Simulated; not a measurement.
NbRu: equation of state with HSE06

Crystal: NbRu.

```
Ru Nb
1.0
     3.00000    0.00000    0.00000
     0.00000    3.00000    0.00000
     0.00000    0.00000    3.38000
Ru Nb
1 1
Direct
  0.50000 0.50000 0.50000
  0.00000 0.00000 0.00000
```

* Program: an electronic-structure code
* Task: equation of state
* Functional: HSE06
* Potentials or basis: built-in PAW
* Cutoff: 420 eV
* Density cutoff: 1680 eV
* k mesh: 6 × 6 × 6
* Occupations: fermi-dirac, width 0.05 eV
* Spin: no spin polarisation

The equilibrium volume is 15.54 Å³/atom and the bulk modulus at fixed shape and positions is 262 GPa. The pressure derivative of the bulk modulus is 3.9.

Energy against volume, from the lowest point:
```csv
volume (Å³/atom),energy (meV/atom)
14.297,93.33
14.602,51.44
14.906,22.77
15.210,5.97
15.514,0.00
15.818,3.89
16.123,16.67
```

All runs of the series together: 110 s on 2 threads of AMD EPYC 7R13 Processor (Zen 3), with other jobs on the host.

Caveat: the cell was scaled at fixed shape and fractional positions, which overstates the stiffness of a crystal with free parameters, most of all of layers and chains; the PAW data sets were made with another functional, which shifts forces and pressure a little.
